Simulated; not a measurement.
# CdSO4: reading a single point

```
CELL_PARAMETERS angstrom
4.72883 0.00000 0.00000
0.00000 4.74987 0.00000
0.00000 0.00000 6.60055
ATOMIC_POSITIONS crystal
O 0.36000 0.67030 0.00000
O 0.64000 0.17030 0.50000
S 0.66570 0.73060 0.00000
S 0.33430 0.23060 0.50000
O 0.70090 0.04210 0.00000
O 0.29910 0.54210 0.50000
Cd 0.14161 0.25000 0.00000
Cd 0.85839 0.75000 0.50000
O 0.80520 0.60130 0.17980
O 0.80520 0.60130 0.82020
O 0.19480 0.10130 0.67980
O 0.19480 0.10130 0.32020
```

Level: PBE, no spin polarisation; 420 eV; 6×6×4 Γ-centred mesh; methfessel-paxton occupations (width 0.0134 eV); the program, fixed geometry.

Question: Where is the largest force?

Answer: The largest is on O1 (and as large on other atoms): 0.62 eV/Å, components (-0.62, -0.02, 0.00). It makes 171° with the line to a nearest neighbour, S3 at 1.47 Å, pointing away from it.

Question: Is the cell too large or too small?

Answer: The pressure is 4.7 GPa (compression positive), so with the atoms held at these fractions the cell would first expand. The principal stresses 4.2, 4.5, 5.3 GPa differ, so its shape would change too.

Question: Which orbitals make up the band edges?

Answer: Within 0.7 eV of the edges, the states project mainly on O p (96 %) below the gap and on Cd s (67 %) and O s (20 %) above it.

Question: Metal or insulator? Give the gap.

Answer: The gap is 3.26 eV, indirect (the least direct gap found is 3.55 eV). A semilocal functional usually gives too small a gap.

Origin: a database entry at a rescaled volume.

Run time: the run behind this (12 atoms in its input) took 93 s (wall time) on one thread (processor not recorded). The program was a development build.
